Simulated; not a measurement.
# Sc2ZnS4: the band gap up the ladder of functionals

The task here is to estimate one member of a computed series from the others.

The runs shown are made with an electronic-structure code. PAW datasets, plane waves. No spin polarisation and no zero-point or thermal motion.

## The structure to begin with

The cell was relaxed beforehand with r2SCAN.

Space group Fd-3m (No. 227), cubic; a = 10.492 Å in the conventional setting, 20.62 Å³ an atom. Near Sc stand 6 S at 2.58 Å; near Zn stand 4 S at 2.35 Å; near S stand 1 Zn at 2.35 Å and 3 Sc at 2.58 Å.

The structure in full:

```cif
data_structure
_symmetry_space_group_name_H-M 'Fd-3m:1'
_symmetry_Int_Tables_number 227
_cell_length_a 10.4916
_cell_length_b 10.4916
_cell_length_c 10.4916
_cell_angle_alpha 90.000
_cell_angle_beta 90.000
_cell_angle_gamma 90.000
_cell_volume 1154.85
loop_
_atom_site_label
_atom_site_type_symbol
_atom_site_symmetry_multiplicity
_atom_site_Wyckoff_symbol
_atom_site_fract_x
_atom_site_fract_y
_atom_site_fract_z
_atom_site_occupancy
Sc1 Sc 16 d 0.12500 0.87500 0.37500 1
Zn1 Zn 8 a 0.25000 0.25000 0.25000 1
S1 S 32 e 0.37954 0.12046 0.12046 1
```

The first run:

Input file input.yaml:

```yaml
crystal:
  lattice:
    - [0.0, 5.2458042083, 5.2458042083]
    - [5.2458042083, 0.0, 5.2458042083]
    - [5.2458042083, 5.2458042083, 0.0]
  atoms:
    - { symbol: Sc, position: [0.625, 0.125, 0.125] }
    - { symbol: Sc, position: [0.125, 0.625, 0.125] }
    - { symbol: Sc, position: [0.125, 0.125, 0.625] }
    - { symbol: Sc, position: [0.125, 0.125, 0.125] }
    - { symbol: Zn, position: [0.75, 0.75, 0.75] }
    - { symbol: Zn, position: [0.5, 0.5, 0.5] }
    - { symbol: S, position: [0.3613679055, 0.8795440315, 0.8795440315] }
    - { symbol: S, position: [0.8795440315, 0.3613679055, 0.8795440315] }
    - { symbol: S, position: [0.8795440315, 0.8795440315, 0.3613679055] }
    - { symbol: S, position: [0.8795440315, 0.8795440315, 0.8795440315] }
    - { symbol: S, position: [0.8886320945, 0.3704559685, 0.3704559685] }
    - { symbol: S, position: [0.3704559685, 0.8886320945, 0.3704559685] }
    - { symbol: S, position: [0.3704559685, 0.3704559685, 0.8886320945] }
    - { symbol: S, position: [0.3704559685, 0.3704559685, 0.3704559685] }
kpoints:
  mp_grid: { grid: [4, 4, 4] }
  band_path:
    path:
      - [[0.0, 0.0, 0.0], [0.5, 3.399631668865e-35, 0.5], [0.625, 0.25, 0.625]]
      - [[0.375, 0.375, 0.75], [0.0, 0.0, 0.0], [0.5, 0.5, 0.5], [0.5, 0.25, 0.75], [0.5, 3.399631668865e-35, 0.5]]
    npoints: 10
hamiltonian:
  xc: pbe
scf:
  occupations: { method: fermi_dirac, width: 0.02 }
  n_extra_bands: 7
output:
  forces: true
  stress: true
  eigenvalues: true
```

Steps of the session up to this table: PBE band path; r2SCAN at the same geometry; HSE06 at the same geometry; PBE0 at the same geometry.

One table of the session follows, with a row left open; its other results are not shown here.

```
 level  gap (eV)
   PBE      0.54
r2SCAN      0.93
 HSE06      1.57
  PBE0         ?
```

**Question.** Estimate the row for PBE0.

**Answer.** gap (eV): 2.24. In the column «gap (eV)» it is the highest.

What this shows: PBE gives the least gap, 0.54 eV, and PBE0 the largest, 2.24 eV. PBE reaches 35 % of the HSE06 value, and r2SCAN 60 %. PBE0 lies 0.67 eV above HSE06, which differs from it by screening the long-range exchange.

Limits of these values: Warnings in the runs' records: stress scf threshold loose, stress exchange threshold loose.

Wall-clock times with 14 atoms in the input: r2SCAN single point, 18 s; PBE band structure, 19 s; PBE0 single point, 2.9 min; HSE06 single point, 3.4 min. They ran on one NVIDIA H100 GPU, with 2 threads of AMD EPYC 7R13 (Zen 3). The times give a sense of scale, and aren't a controlled comparison. The hosts were shared with other jobs. The program was a development build.
